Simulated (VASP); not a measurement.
**SnIr under changes of volume**

One of the cells (19.436 Å³/atom); the others are scaled copies at fixed shape and fractional positions:

```
Ir Sn
1.0
     4.00636    0.00000    0.00000
    -2.00318    3.46961    0.00000
     0.00000    0.00000    5.59280
Ir Sn
2 2
Direct
  0.00000 0.00000 0.50000
  0.00000 0.00000 0.00000
  0.66667 0.33333 0.75000
  0.33333 0.66667 0.25000
```

```yaml
Program: VASP 6.6.1
Functional: PBE
Potentials_or_basis: VASP PAW PBE potentials, release 64 (Ir, Sn_d)
Cutoff: 520 eV
k_mesh: 8 × 8 × 5
Occupations: fermi-dirac, width 0.05 eV
Spin: no spin polarisation
```

```tsv
volume (Å³/atom)	energy over the lowest point (meV/atom)	pressure (GPa)
17.911	125.89	22.0
18.292	?	?
18.673	45.13	12.2
19.436	6.39	4.3
19.817	0.00	1.0
20.198	1.02	-1.9
```

**Question.** What does the run at 18.292 Å³/atom give?

**Answer.** Energy over the lowest point 79.63 meV/atom; pressure 16.8 GPa.

Worked out: A Birch-Murnaghan fit of order 3 (a polynomial in V^(-2/3)) to the other rows has its minimum at 19.95 Å³/atom with B0 = V·E''(V) = 156 GPa and B' = 5.1 at fixed shape and positions, which overstates the stiffness. It gives 79.62 meV/atom at 18.292 Å³/atom, against the run's 79.63, and -dE/dV = 16.9 GPa, against 16.8.

Energies are extrapolated to zero smearing.

Time and hardware: 6 timed runs behind this (PBE equation of state; inputs of 4 atoms) needed 41 to 52 s of wall time each (median 47 s), on one MPI rank of AMD EPYC 9R45 (Zen 5). Launch command: `mpirun -np 1 vasp_std > vasp.out`. The hosts were shared, so the times are rough.
